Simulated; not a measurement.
## ZnSe at 6 GPa: from Born charge to LO–TO splitting and polaron coupling

Theory: DFT LDA, scalar-relativistic, plane waves, PAW. Settings: 420 eV plane-wave cutoff, Γ-centred 10×10×10 mesh, fixed occupations. No spin polarisation. Phonons by linear response, acoustic sum rule imposed.

The cell, relaxed at 6 GPa:
Space group F-43m (No. 216). a = 5.437 Å, b = 5.437 Å, c = 5.437 Å, α = 90.00°, β = 90.00°, γ = 90.00°
```json
{"atom": "Zn", "site": "4a", "symmetry": "-43m", "x": "0.0000", "y": "0.0000", "z": "0.0000"}
{"atom": "Se", "site": "4c", "symmetry": "-43m", "x": "0.2500", "y": "0.2500", "z": "0.2500"}
```

 The run warned that the force constants aren't converged on this k mesh, so the frequencies and all that is formed from them are rough.

Linear response gives ν_TO = 245.0 cm⁻¹, Born charges ±1.858 e (positive on Zn) and ε∞ = 7.358. The primitive cell holds 40.180 Å³, and the masses are 65.380 and 78.971 amu.

Problem. Find ν_LO and the static dielectric constant.

Solution. The long-wave field adds a restoring force: ω_LO² − ω_TO² = Z*²e²/(ε_vac ε∞ μV). In these units ν_LO² − ν_TO² = 4.92064×10⁷ Z*²/(μ V ε∞) cm⁻², with μ = m₁m₂/(m₁ + m₂) = 35.768 amu: 16067 cm⁻². So ν_LO = √(245.0² + 16067) = 275.9 cm⁻¹, and the run gives 275.9. Lyddane–Sachs–Teller then gives ε0 = ε∞ (ν_LO/ν_TO)² = 9.33, against 9.33 in the run (it forms both from the same three quantities, so the match checks the arithmetic only). Between ν_TO and ν_LO the dielectric function is negative and an undamped crystal reflects fully: a reststrahlen band from 36.3 to 40.8 μm.

Problem. What do the Clausius–Mossotti polarisability and the Szigeti charge come to?

Solution. With the Lorentz local field, α = (3V/4π)(ε∞ − 1)/(ε∞ + 2) = 6.52 Å³ for the pair, and e_S = 3Z*/(ε∞ + 2) = 0.60 e. The Born charge includes the electrons' response to the dipole's own local field, and e_S takes that enhancement out. The Lorentz field assumes point-like polarisable ions, a poor picture once ε∞ is this large, since the electron clouds then overlap or are shared, so both numbers are formal here.

Problem. How strongly does a slow electron couple to the LO mode?

Solution. For one isotropic parabolic band, Fröhlich's constant is α_F = (1/ε∞ − 1/ε0) √(m* Ry/ħω_LO), with Ry = 13.606 eV, ħω_LO = 34.2 meV and m* in free-electron masses: α_F = 0.0287 × 19.94 × √m* = 0.57 √m*. The band mass isn't part of this run; for m* = 0.1, 0.3 and 1 it gives 0.18, 0.31, 0.57. In weak coupling the polaron lies α_F ħω_LO below the band edge (11 meV at m* = 0.3) with a mass m*(1 + α_F/6); past α_F of about 5 or 6 that expansion fails. A semilocal functional's ε∞ tends to be too large, which taken alone lowers α_F.

Cost: 1 run of about 1.7 core-minutes, on Arm Neoverse V2 (shared hosts).

The lattice adds only modestly to an already large electronic screening, with ε∞ = 7.358 against a rough ε0 of 9.33. This fits a polar but substantially covalent semiconductor. The Born charge of ±1.858 e lies close to the nominal divalent value, yet it is no measure of static ionicity: it also counts the charge that flows through the Zn–Se bonds as the sublattices move apart. That dynamic charge drives the LO–TO splitting, while electronic screening weakens the long-range field behind it.

The same screening leaves little lattice polarisation for a slow carrier to exploit, so the estimated Fröhlich coupling is weak for all the masses tried. It grows with mass because a heavier carrier pays less kinetic energy to localise in its own polarisation cloud. The estimate suits the s-like conduction-band edge better than the degenerate, p-like valence-band edge, so it suggests large, mobile electron polarons but doesn't settle the behaviour of holes. A single pressure can't show whether compression strengthens or weakens the coupling.
